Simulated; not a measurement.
## YCl: the effect of functional

YCl:

```
Y Cl
1.0
     1.87615    1.08320    9.17500
    -1.87615    1.08320    9.17500
     0.00000   -2.16639    9.17500
Y Cl
2 2
Direct
  0.78317 0.78317 0.78317
  0.21683 0.21683 0.21683
  0.61170 0.61170 0.61170
  0.38830 0.38830 0.38830
```

Alike in all runs:

| Property | Result |
| --- | --- |
| Program | unnamed code |
| Task | band structure |
| Potentials or basis | all-electron LAPW, scalar-relativistic |
| Basis error allowed | 0.002 eV/atom |
| k mesh | 8 × 8 × 8 |
| Occupations | fermi-dirac, width 0.05 eV |
| Spin | no spin polarisation |

Question: One run gave: pressure -0.6 GPa; largest force 0.15 eV/Å. Which functional did it use?
A. PBEsol
B. r2SCAN
C. LDA

Answer: A.

```tsv
functional	cutoff	pressure (GPa)	largest force (eV/Å)
PBEsol	181 eV (chosen from the basis error)	-0.6	0.15
LDA	181 eV (chosen from the basis error)	-2.5	0.22
r2SCAN	182 eV (chosen from the basis error)	1.6	0.20
```

Wall time of the runs with 4 atoms in the input: PBEsol band structure, 35 s; LDA band structure, 35 s; r2SCAN band structure, 45 s. They ran on 2 threads of Arm Neoverse V1. Each time covers all that its run computed. The hosts were shared, so the times are rough. The program was a development build.
